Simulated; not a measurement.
# Hg3Te2Br2: ⁷⁹Br nuclear quadrupole resonance

Cell: an entry of the Crystallography Open Database (COD) whose atoms were relaxed with PBE, the cell held.

Space group I2_13 (No. 199); a = 9.5400 Å.

```csv
site,Wyckoff,site symmetry,x,y,z
Hg,12b,2..,0.3131,0.0000,0.2500
Te,8a,.3.,0.2815,0.2815,0.2815
Br,8a,.3.,0.0180,0.0180,0.0180
```

One atom of each set is listed; the run and its k-mesh use a cell of 14 atoms with edges of 8.26, 8.26, 8.26 Å.

The numbers come from a DFT calculation (PBE, plane waves and PAW, scalar-relativistic, 420 eV cutoff, Γ-centred 4×4×4 k-points, Fermi–Dirac smearing 0.02 eV).

⁷⁹Br: I = 3/2, Q = 308.7 mb (year-2017 value). Static lattice, zero field.

Question: Predict the zero-field ⁷⁹Br lines of each site.

Answer: For I = 3/2 there is one line, ν = (|C_Q|/2)(1 + η²/3)^½.

| site | atoms | V_zz (10²¹ V/m²) | C_Q (MHz) | η | line frequencies (MHz) |
| --- | --- | --- | --- | --- | --- |
| Br | 4 | -9.45 | -70.5 | 0.00 | 35.3 |

Question: And for 81Br (I = 3/2, Q = 257.9 mb) on Br?

Answer: C_Q scales with Q to -58.9 MHz, with lines at 29.5 MHz.

An axis of threefold or higher order runs through Br, so V_zz lies along it and η is zero.

Without spin–orbit coupling the gradients at and beside Hg can be off by some per cent, at some sites by more.

The relaxation (5 steps) took 3.1 min of wall time (3.1 min of CPU time) and 0.96 GiB at its peak, on 1 thread of Arm Neoverse V1 (aarch64; 8 cores open to the job, memory cap 3.0 GiB, no GPU), a shared host with a load of 0.5 a core.
